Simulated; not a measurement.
The system is FeGe.

```
Ge Fe
1.0
     4.99760    0.00000    0.00000
    -2.49880    4.32805    0.00000
     0.00000    0.00000    4.11576
Ge Fe
3 3
Direct
  0.66667 0.33333 0.50000
  0.33333 0.66667 0.50000
  0.00000 0.00000 0.00000
  0.00000 0.50000 0.00000
  0.50000 0.50000 0.00000
  0.50000 0.00000 0.00000
```

The cell is a database's computed one.

Base run:

| Quantity | Value |
| --- | --- |
| Program | unnamed code |
| Functional | PBEsol |
| Potentials or basis | all-electron LAPW, scalar-relativistic |
| Cutoff | 280 eV |
| Density cutoff | 1120 eV |
| Basis error allowed | 0.002 eV/atom |
| k mesh | 6 × 6 × 7 |
| Occupations | fermi-dirac, width 0.05 eV |
| Spin | collinear spin, ferromagnetic start |
| Starting moments | [0.0, 0.0, 0.0, 3.0, 3.0, 3.0] μB |

Its results: pressure -10.2 GPa; net moment 4.27 μB per cell; site moments Ge -0.05, -0.09; Fe +1.52 μB.

After a change of settings the same cell gave: pressure -14.7 GPa; net moment 4.06 μB per cell; site moments Ge -0.05, -0.07; Fe +1.44 μB. Which change was it?
A. basis error allowed from 0.002 eV/atom to 0.001 eV/atom
B. functional from PBEsol to LDA
C. functional from PBEsol to r2SCAN

B.

LDA binds more tightly than PBEsol, so the same cell stands under less pressure.

Not every run made on this cell is shown here.

Wall times with 6 atoms in the input: PBEsol single point, 57 s; LDA band structure, 2 min; PBEsol band structure, 2.1 min; r2SCAN band structure, 2.7 min. They ran on 4 threads of Arm Neoverse V1 or Intel Xeon at 2.5 GHz (Skylake/Cascade Lake). The times give a sense of scale, and aren't a controlled comparison. The hosts were shared, so the times are rough. The program was a development build.
